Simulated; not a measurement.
LiScS$_{2}$: input, output and frames of a trajectory

Computed with an electronic-structure code, DFT PBE, scalar-relativistic, plane waves, PAW. The runs took a 420 eV cutoff, a shifted (0.0, 0.0, 0.5 steps) 3×3×2 mesh and Fermi–Dirac smearing (0.16 eV). The mesh is coarse. No spin polarisation.

16 atoms, starting at 1.06 times the perfect crystal's volume (space group R-3m, the cell as given, not relaxed at this level); Nosé–Hoover thermostat at 1800 K, fixed cell; 27 steps of 3 fs. The run is short and not equilibrated. The time step is on the long side.

The run converged.

Command:
```bash
dft run input.yaml --threads 4 --pin off --max-ram 5120MiB --backend cpu --events-out ev --progress --plain --runs-dir out
```

Input:
```yaml
crystal:
  lattice:
    - [-7.5265469775, 0.0, 0.0]
    - [-3.7632734887, 6.5181808853, 0.0]
    - [-3.7632734887, 2.1727269618, -6.167521523]
  atoms:
    - { symbol: Li, position: [0.5, 0.0, 0.0] }
    - { symbol: Li, position: [0.5, 0.5, 0.0] }
    - { symbol: Li, position: [0.0, 0.0, 0.0] }
    - { symbol: Li, position: [0.0, 0.5, 0.0] }
    - { symbol: Sc, position: [0.0, 0.5, 0.5] }
    - { symbol: Sc, position: [0.0, 0.0, 0.5] }
    - { symbol: Sc, position: [0.5, 0.5, 0.5] }
    - { symbol: Sc, position: [0.5, 0.0, 0.5] }
    - { symbol: S, position: [0.25277692, 0.75277692, 0.74166924] }
    - { symbol: S, position: [0.25277692, 0.25277692, 0.74166924] }
    - { symbol: S, position: [0.75277692, 0.75277692, 0.74166924] }
    - { symbol: S, position: [0.75277692, 0.25277692, 0.74166924] }
    - { symbol: S, position: [0.74722308, 0.24722308, 0.25833076] }
    - { symbol: S, position: [0.74722308, 0.74722308, 0.25833076] }
    - { symbol: S, position: [0.24722308, 0.24722308, 0.25833076] }
    - { symbol: S, position: [0.24722308, 0.74722308, 0.25833076] }
basis:
  ecutwfc: 420
kpoints:
  mp_grid: { grid: [3, 3, 2], shift: [0.0, 0.0, 0.5] }
hamiltonian:
  xc: pbe
scf:
  occupations: { method: fermi_dirac, width: 0.1551 }
  lower_state_search: "off"
  convergence: { dr2_threshold: 1.0e-07 }
output:
  forces: true
  stress: true
md:
  timestep: 3.0
  n_steps: 27
  ensemble: nvt_nose_hoover
  temperature: 1800.0
  initial_velocities: maxwell_boltzmann
  seed: 45034
```

Output (its end):
```
...
SCF converged after 7 iterations
Free energy (F): -16605.123520 eV
Harris-Foulkes:  -16605.123520 eV  (|F-HF|=2.29e-9)
Internal energy: -16605.118000 eV  (E = F + TS)
E sigma→0 (E₀):  -16605.120760 eV
Entropy (-TS):   -0.005520 eV (-0.345 meV/atom)
Fermi energy:    6.589516 eV
--- Per-component energies (eV) ---
  E_band       = -1101.614924
  E_kinetic    = 1995.561359
  E_local      = -5730.774316  (includes V_loc(G=0)·N_el)
  E_nonlocal   = 414.678488
  E_hartree    = 2026.708296
  E_xc         = -1247.736751
  E_vxc        = -1285.269010  (∫ρ·V_xc dr)
  E_paw        = -8705.112879  (= ΣΔE_a)
  E_vpaw       = -549.227426  (= ΣTr[D̂ρ^β])
  E_aug_tail   = 0.000106  (compensation charges beyond the density's cutoff)
  E_ewald      = -5358.442302
  E_smearing   = -0.005520  (= −TS)
  E_closure    = -0.000000  (closes the sum)
  Σ components = -16605.123520   (vs F -16605.123520, Δ=0.00e0)
--- Forces (eV/Å), atoms counted from 1 ---
  atom   1  Li    -0.20182682    -0.10630592    -0.08734586
  atom   2  Li     0.77932485    -0.66595663    -0.62507594
  atom   3  Li     0.28898636     0.20867037     0.04260403
  atom   4  Li     0.04262433     0.03615484     0.08156192
  atom   5  Sc     0.95788215    -0.25023038    -1.22499807
  atom   6  Sc     0.20022691    -0.20471214    -0.89922247
  atom   7  Sc    -1.22074041    -0.32103131    -0.47914096
  atom   8  Sc     0.56211474     0.34481364     1.22440379
  atom   9  S      0.27865325    -0.60372848    -0.06083987
  atom  10  S     -0.50956127     0.06008940    -0.68556993
  atom  11  S     -1.00083900     0.54440222     0.58928385
  atom  12  S     -0.35807733     0.32084774    -0.16871825
  atom  13  S      0.60664014    -0.73162023     1.35490333
  atom  14  S      0.27639384    -0.36341630    -0.22096413
  atom  15  S     -0.36100833     1.19587321     0.72979057
  atom  16  S     -0.34078776     0.53615762     0.42931754
  max |Σ_I F_I| component: 1.04e-5 eV/Å
--- Stress (GPa, compression-positive) ---
        0.530854      -0.717385       0.337947
       -0.717384      -0.576869       0.603441
        0.337947       0.603441       0.892146
  P = ⅓ Tr σ = 0.2820 GPa (2.820 kbar)
--- MD trajectory: 27 steps, t = 0.0 → 81.0 fs ---
  final state: T = 1103.7 K   F+E_penalty+E_count = -16605.12351989 eV   E_kin = 2.139939 eV
  conserved energy: peak-to-peak 1.117e-2 eV (6.981e-4 eV/atom) over 81.0 fs
```

Frames along the run (Å, eV/Å; dE is the potential energy from the first frame):

```xyz
16
Lattice="-7.527 0.000 0.000 -3.763 6.518 0.000 -3.763 2.173 -6.168" Properties=species:S:1:pos:R:3:forces:R:3 pbc="T T T" time_fs=0.00 dE_eV=0.0000 T_K=1800
Li   -3.763    0.000    0.000    0.000    0.000    0.000
Li   -5.645    3.259    0.000    0.000    0.000    0.000
Li    0.000    0.000    0.000    0.000    0.000    0.000
Li   -1.882    3.259    0.000    0.000    0.000    0.000
Sc   -3.763    4.345   -3.084    0.000    0.000    0.000
Sc   -1.882    1.086   -3.084    0.000    0.000    0.000
Sc   -7.527    4.345   -3.084    0.000    0.000    0.000
Sc   -5.645    1.086   -3.084    0.000    0.000    0.000
S    -7.527    6.518   -4.574   -0.001    0.001    0.357
S    -5.645    3.259   -4.574   -0.001    0.001    0.357
S   -11.290    6.518   -4.574   -0.001    0.001    0.357
S    -9.408    3.259   -4.574   -0.001    0.001    0.357
S    -7.527    2.173   -1.593    0.001   -0.001   -0.357
S    -9.408    5.432   -1.593    0.001   -0.001   -0.357
S    -3.763    2.173   -1.593    0.001   -0.001   -0.357
S    -5.645    5.432   -1.593    0.001   -0.001   -0.357
16
Lattice="-7.527 0.000 0.000 -3.763 6.518 0.000 -3.763 2.173 -6.168" Properties=species:S:1:pos:R:3:forces:R:3 pbc="T T T" time_fs=6.00 dE_eV=0.1785 T_K=1708
Li   -3.659    0.077   -0.001   -0.019   -0.158   -0.028
Li   -5.596    3.119   -0.150   -0.092    0.223    0.125
Li    0.003    0.108   -0.113   -0.064   -0.143    0.050
Li   -1.897    3.249    0.130    0.052    0.056   -0.080
Sc   -3.709    4.270   -3.042   -0.565    0.665    0.138
Sc   -1.881    1.090   -3.115    0.107   -0.427    0.229
Sc   -7.522    4.361   -3.123    0.334    0.253    0.467
Sc   -5.680    1.076   -3.100   -0.022   -0.130   -0.211
S    -7.492    6.520   -4.592   -0.163    0.031    0.428
S    -5.625    3.268   -4.609   -0.059   -0.030    0.537
S   -11.335    6.521   -4.582    0.152    0.022    0.439
S    -9.403    3.329   -4.473    0.026   -0.369   -0.288
S    -7.489    2.154   -1.596   -0.203    0.189   -0.435
S    -9.459    5.472   -1.596    0.257   -0.159   -0.332
S    -3.804    2.147   -1.584    0.223    0.000   -0.378
S    -5.670    5.440   -1.546    0.036   -0.022   -0.661
16
Lattice="-7.527 0.000 0.000 -3.763 6.518 0.000 -3.763 2.173 -6.168" Properties=species:S:1:pos:R:3:forces:R:3 pbc="T T T" time_fs=12.00 dE_eV=0.6896 T_K=1445
Li   -3.555    0.146   -0.004   -0.059   -0.298   -0.057
Li   -5.551    2.989   -0.293   -0.294    0.484    0.365
Li    0.003    0.208   -0.224   -0.143   -0.368    0.167
Li   -1.909    3.241    0.255    0.106    0.098   -0.189
Sc   -3.659    4.201   -2.999   -1.259    1.284    0.380
Sc   -1.879    1.090   -3.145    0.167   -0.723    0.438
Sc   -7.515    4.378   -3.158    0.766    0.506    0.925
Sc   -5.715    1.064   -3.118    0.002   -0.230   -0.398
S    -7.460    6.523   -4.606   -0.348    0.057    0.477
S    -5.606    3.276   -4.637   -0.076   -0.068    0.716
S   -11.379    6.523   -4.585    0.322    0.098    0.456
S    -9.398    3.394   -4.375    0.141   -0.846   -1.104
S    -7.454    2.137   -1.603   -0.422    0.458   -0.556
S    -9.506    5.510   -1.603    0.465   -0.287   -0.258
S    -3.843    2.121   -1.579    0.578   -0.126   -0.483
S    -5.694    5.448   -1.506    0.053   -0.038   -0.879
16
Lattice="-7.527 0.000 0.000 -3.763 6.518 0.000 -3.763 2.173 -6.168" Properties=species:S:1:pos:R:3:forces:R:3 pbc="T T T" time_fs=18.00 dE_eV=1.4370 T_K=1064
Li   -3.454    0.200   -0.009   -0.148   -0.386   -0.082
Li   -5.522    2.884   -0.417   -0.628    0.774    0.732
Li   -0.005    0.290   -0.326   -0.218   -0.682    0.373
Li   -1.917    3.239    0.371    0.158    0.110   -0.333
Sc   -3.618    4.141   -2.953   -1.968    1.783    0.639
Sc   -1.876    1.085   -3.171    0.155   -0.795    0.635
Sc   -7.502    4.399   -3.186    1.159    0.672    1.296
Sc   -5.750    1.051   -3.138    0.093   -0.278   -0.540
S    -7.431    6.526   -4.614   -0.558    0.091    0.481
S    -5.587    3.283   -4.658   -0.047   -0.103    0.882
S   -11.420    6.527   -4.583    0.538    0.155    0.388
S    -9.392    3.450   -4.289    0.322   -1.330   -1.920
S    -7.423    2.125   -1.617   -0.647    0.813   -0.720
S    -9.549    5.546   -1.613    0.629   -0.385   -0.136
S    -3.875    2.093   -1.579    1.063   -0.370   -0.663
S    -5.718    5.455   -1.475    0.097   -0.069   -1.032
16
Lattice="-7.527 0.000 0.000 -3.763 6.518 0.000 -3.763 2.173 -6.168" Properties=species:S:1:pos:R:3:forces:R:3 pbc="T T T" time_fs=24.00 dE_eV=2.1252 T_K=716
Li   -3.361    0.235   -0.019   -0.291   -0.393   -0.085
Li   -5.524    2.817   -0.505   -0.830    0.960    1.031
Li   -0.023    0.338   -0.409   -0.265   -0.944    0.578
Li   -1.916    3.242    0.470    0.191    0.081   -0.499
Sc   -3.593    4.094   -2.902   -2.401    2.048    0.724
Sc   -1.871    1.074   -3.192    0.064   -0.605    0.827
Sc   -7.481    4.426   -3.205    1.327    0.654    1.493
Sc   -5.784    1.036   -3.163    0.244   -0.254   -0.602
S    -7.409    6.531   -4.618   -0.764    0.133    0.419
S    -5.569    3.289   -4.669    0.009   -0.120    1.008
S   -11.455    6.533   -4.578    0.799    0.149    0.229
S    -9.382    3.492   -4.224    0.432   -1.644   -2.440
S    -7.399    2.122   -1.638   -0.867    1.106   -0.844
S    -9.585    5.577   -1.624    0.751   -0.456    0.018
S    -3.896    2.062   -1.586    1.406   -0.578   -0.730
S    -5.741    5.462   -1.456    0.195   -0.136   -1.127
16
Lattice="-7.527 0.000 0.000 -3.763 6.518 0.000 -3.763 2.173 -6.168" Properties=species:S:1:pos:R:3:forces:R:3 pbc="T T T" time_fs=30.00 dE_eV=2.4272 T_K=566
Li   -3.282    0.251   -0.032   -0.457   -0.310   -0.036
Li   -5.566    2.798   -0.543   -0.558    0.898    1.050
Li   -0.055    0.340   -0.464   -0.249   -0.919    0.630
Li   -1.906    3.248    0.545    0.181    0.015   -0.655
Sc   -3.586    4.063   -2.846   -2.302    2.022    0.469
Sc   -1.866    1.058   -3.207   -0.084   -0.182    1.002
Sc   -7.449    4.457   -3.212    1.138    0.399    1.465
Sc   -5.817    1.018   -3.193    0.434   -0.147   -0.546
S    -7.394    6.536   -4.616   -0.914    0.166    0.283
S    -5.551    3.294   -4.670    0.057   -0.114    1.057
S   -11.481    6.540   -4.569    1.065    0.069   -0.011
S    -9.367    3.517   -4.184    0.319   -1.670   -2.451
S    -7.384    2.131   -1.668   -1.070    1.087   -0.797
S    -9.613    5.603   -1.634    0.832   -0.504    0.179
S    -3.902    2.024   -1.601    1.253   -0.561   -0.493
S    -5.762    5.467   -1.448    0.356   -0.246   -1.149
16
Lattice="-7.527 0.000 0.000 -3.763 6.518 0.000 -3.763 2.173 -6.168" Properties=species:S:1:pos:R:3:forces:R:3 pbc="T T T" time_fs=36.00 dE_eV=2.3691 T_K=602
Li   -3.225    0.251   -0.048   -0.600   -0.164    0.080
Li   -5.636    2.822   -0.529   -0.048    0.641    0.882
Li   -0.098    0.296   -0.489   -0.143   -0.589    0.526
Li   -1.887    3.256    0.587    0.112   -0.059   -0.762
Sc   -3.597    4.048   -2.786   -1.732    1.748   -0.069
Sc   -1.862    1.041   -3.215   -0.237    0.382    1.112
Sc   -7.408    4.492   -3.208    0.601   -0.073    1.212
Sc   -5.847    1.000   -3.227    0.634    0.036   -0.354
S    -7.390    6.544   -4.612   -0.958    0.168    0.086
S    -5.532    3.298   -4.659    0.069   -0.092    1.003
S   -11.496    6.548   -4.561    1.254   -0.074   -0.300
S    -9.349    3.524   -4.170    0.020   -1.438   -2.017
S    -7.381    2.151   -1.707   -1.178    0.746   -0.561
S    -9.632    5.624   -1.643    0.869   -0.536    0.322
S    -3.895    1.980   -1.621    0.773   -0.333   -0.104
S    -5.779    5.469   -1.453    0.564   -0.367   -1.056
16
Lattice="-7.527 0.000 0.000 -3.763 6.518 0.000 -3.763 2.173 -6.168" Properties=species:S:1:pos:R:3:forces:R:3 pbc="T T T" time_fs=45.00 dE_eV=2.1441 T_K=738
Li   -3.197    0.239   -0.061   -0.684    0.021    0.282
Li   -5.742    2.915   -0.427    0.247    0.169    0.585
Li   -0.175    0.181   -0.478    0.130   -0.018    0.379
Li   -1.849    3.261    0.580   -0.039   -0.114   -0.772
Sc   -3.636    4.049   -2.697   -0.639    1.075   -0.919
Sc   -1.860    1.021   -3.210   -0.335    1.193    1.002
Sc   -7.339    4.542   -3.185   -0.556   -0.963    0.484
Sc   -5.881    0.973   -3.283    0.929    0.385    0.145
S    -7.402    6.559   -4.605   -0.807    0.099   -0.232
S    -5.502    3.302   -4.622    0.019   -0.035    0.741
S   -11.492    6.557   -4.556    1.155   -0.335   -0.715
S    -9.322    3.506   -4.189   -0.422   -0.878   -1.114
S    -7.400    2.196   -1.777   -0.924    0.181   -0.024
S    -9.643    5.645   -1.650    0.818   -0.552    0.452
S    -3.870    1.908   -1.653    0.211    0.172    0.284
S    -5.793    5.465   -1.481    0.896   -0.399   -0.578
16
Lattice="-7.527 0.000 0.000 -3.763 6.518 0.000 -3.763 2.173 -6.168" Properties=species:S:1:pos:R:3:forces:R:3 pbc="T T T" time_fs=51.00 dE_eV=2.0879 T_K=788
Li   -3.221    0.230   -0.054   -0.640    0.038    0.349
Li   -5.800    2.992   -0.319    0.146   -0.098    0.409
Li   -0.221    0.098   -0.446    0.318    0.217    0.371
Li   -1.825    3.257    0.526   -0.103   -0.104   -0.668
Sc   -3.670    4.060   -2.644   -0.048    0.590   -1.294
Sc   -1.861    1.019   -3.197   -0.263    1.534    0.700
Sc   -7.297    4.567   -3.164   -1.327   -1.486   -0.141
Sc   -5.896    0.958   -3.320    1.123    0.604    0.553
S    -7.421    6.570   -4.602   -0.611    0.007   -0.390
S    -5.482    3.304   -4.587   -0.040    0.024    0.494
S   -11.474    6.560   -4.561    0.776   -0.495   -0.912
S    -9.309    3.481   -4.218   -0.588   -0.521   -0.649
S    -7.426    2.230   -1.825   -0.568   -0.060    0.362
S    -9.639    5.652   -1.649    0.707   -0.546    0.464
S    -3.849    1.861   -1.671    0.032    0.538    0.384
S    -5.790    5.457   -1.509    1.086   -0.241   -0.032
16
Lattice="-7.527 0.000 0.000 -3.763 6.518 0.000 -3.763 2.173 -6.168" Properties=species:S:1:pos:R:3:forces:R:3 pbc="T T T" time_fs=57.00 dE_eV=2.0933 T_K=811
Li   -3.277    0.224   -0.029   -0.551   -0.013    0.353
Li   -5.852    3.065   -0.189    0.019   -0.266    0.277
Li   -0.252    0.024   -0.395    0.453    0.327    0.395
Li   -1.806    3.249    0.438   -0.116   -0.075   -0.506
Sc   -3.705    4.077   -2.602    0.385    0.172   -1.490
Sc   -1.864    1.029   -3.178   -0.118    1.645    0.285
Sc   -7.264    4.581   -3.144   -1.936   -1.807   -0.725
Sc   -5.903    0.947   -3.353    1.281    0.758    0.947
S    -7.448    6.582   -4.604   -0.393   -0.110   -0.476
S    -5.461    3.307   -4.546   -0.112    0.094    0.224
S   -11.448    6.557   -4.576    0.272   -0.601   -1.004
S    -9.302    3.450   -4.255   -0.653   -0.240   -0.366
S    -7.458    2.263   -1.870   -0.227   -0.236    0.703
S    -9.628    5.653   -1.642    0.563   -0.531    0.408
S    -3.827    1.819   -1.686   -0.066    0.868    0.431
S    -5.776    5.446   -1.537    1.199    0.014    0.544
16
Lattice="-7.527 0.000 0.000 -3.763 6.518 0.000 -3.763 2.173 -6.168" Properties=species:S:1:pos:R:3:forces:R:3 pbc="T T T" time_fs=63.00 dE_eV=2.0689 T_K=853
Li   -3.361    0.216    0.014   -0.463   -0.071    0.315
Li   -5.903    3.127   -0.042   -0.032   -0.338    0.170
Li   -0.261   -0.035   -0.322    0.507    0.342    0.398
Li   -1.792    3.236    0.322   -0.089   -0.046   -0.330
Sc   -3.737    4.095   -2.569    0.684   -0.128   -1.540
Sc   -1.869    1.051   -3.157    0.033    1.503   -0.142
Sc   -7.246    4.582   -3.128   -2.244   -1.825   -1.082
Sc   -5.899    0.942   -3.380    1.326    0.807    1.248
S    -7.479    6.592   -4.611   -0.183   -0.235   -0.486
S    -5.442    3.310   -4.502   -0.194    0.153   -0.045
S   -11.418    6.547   -4.603   -0.177   -0.598   -0.943
S    -9.303    3.416   -4.296   -0.635   -0.037   -0.233
S    -7.494    2.295   -1.908    0.045   -0.387    0.972
S    -9.610    5.648   -1.631    0.425   -0.508    0.294
S    -3.806    1.785   -1.696   -0.137    1.110    0.481
S    -5.748    5.436   -1.560    1.134    0.260    0.925
16
Lattice="-7.527 0.000 0.000 -3.763 6.518 0.000 -3.763 2.173 -6.168" Properties=species:S:1:pos:R:3:forces:R:3 pbc="T T T" time_fs=69.00 dE_eV=1.9581 T_K=944
Li   -3.471    0.205    0.073   -0.395   -0.098    0.237
Li   -5.957    3.173    0.115    0.045   -0.373    0.018
Li   -0.244   -0.078   -0.229    0.480    0.294    0.342
Li   -1.782    3.221    0.188   -0.042   -0.020   -0.175
Sc   -3.765    4.113   -2.549    0.875   -0.293   -1.489
Sc   -1.873    1.085   -3.136    0.147    1.114   -0.505
Sc   -7.244    4.569   -3.121   -2.167   -1.513   -1.095
Sc   -5.886    0.944   -3.397    1.197    0.731    1.395
S    -7.513    6.601   -4.623    0.005   -0.358   -0.420
S    -5.424    3.315   -4.457   -0.288    0.174   -0.297
S   -11.389    6.531   -4.640   -0.477   -0.424   -0.658
S    -9.310    3.380   -4.341   -0.554    0.105   -0.198
S    -7.529    2.322   -1.936    0.258   -0.524    1.172
S    -9.588    5.637   -1.617    0.326   -0.473    0.137
S    -3.785    1.764   -1.700   -0.211    1.238    0.560
S    -5.708    5.427   -1.573    0.800    0.419    0.976
16
Lattice="-7.527 0.000 0.000 -3.763 6.518 0.000 -3.763 2.173 -6.168" Properties=species:S:1:pos:R:3:forces:R:3 pbc="T T T" time_fs=75.00 dE_eV=1.8302 T_K=1051
Li   -3.603    0.188    0.146   -0.327   -0.096    0.108
Li   -6.008    3.200    0.277    0.317   -0.471   -0.255
Li   -0.203   -0.106   -0.116    0.398    0.233    0.220
Li   -1.774    3.205    0.042    0.008    0.005   -0.047
Sc   -3.787    4.129   -2.539    0.968   -0.331   -1.374
Sc   -1.876    1.129   -3.119    0.204    0.519   -0.766
Sc   -7.260    4.543   -3.123   -1.770   -0.959   -0.835
Sc   -5.862    0.951   -3.404    0.912    0.558    1.375
S    -7.547    6.605   -4.640    0.161   -0.478   -0.276
S    -5.409    3.322   -4.415   -0.393    0.142   -0.515
S   -11.365    6.510   -4.685   -0.710   -0.030   -0.114
S    -9.323    3.345   -4.389   -0.442    0.216   -0.200
S    -7.563    2.345   -1.952    0.439   -0.641    1.305
S    -9.561    5.621   -1.601    0.280   -0.424   -0.041
S    -3.767    1.755   -1.699   -0.292    1.259    0.659
S    -5.658    5.424   -1.577    0.249    0.497    0.754
16
Lattice="-7.527 0.000 0.000 -3.763 6.518 0.000 -3.763 2.173 -6.168" Properties=species:S:1:pos:R:3:forces:R:3 pbc="T T T" time_fs=81.00 dE_eV=1.8177 T_K=1104
Li   -3.754    0.167    0.225   -0.202   -0.106   -0.087
Li   -6.045    3.204    0.429    0.779   -0.666   -0.625
Li   -0.141   -0.124    0.010    0.289    0.209    0.043
Li   -1.765    3.188   -0.109    0.043    0.036    0.082
Sc   -3.802    4.142   -2.540    0.958   -0.250   -1.225
Sc   -1.878    1.177   -3.107    0.200   -0.205   -0.899
Sc   -7.289    4.510   -3.130   -1.221   -0.321   -0.479
Sc   -5.832    0.962   -3.400    0.562    0.345    1.224
S    -7.580    6.604   -4.661    0.279   -0.604   -0.061
S    -5.398    3.331   -4.377   -0.510    0.060   -0.686
S   -11.348    6.489   -4.732   -1.001    0.544    0.589
S    -9.341    3.312   -4.440   -0.358    0.321   -0.169
S    -7.592    2.361   -1.954    0.607   -0.732    1.355
S    -9.530    5.600   -1.584    0.276   -0.363   -0.221
S    -3.752    1.759   -1.691   -0.361    1.196    0.730
S    -5.604    5.425   -1.572   -0.341    0.536    0.429
```

Wall times with 16 atoms in the input: PBE single point, 3 s; PBE dynamics run, 68 s. They ran on 4 threads (processor not recorded). The times give a sense of scale, and aren't a controlled comparison. The program was a development build.
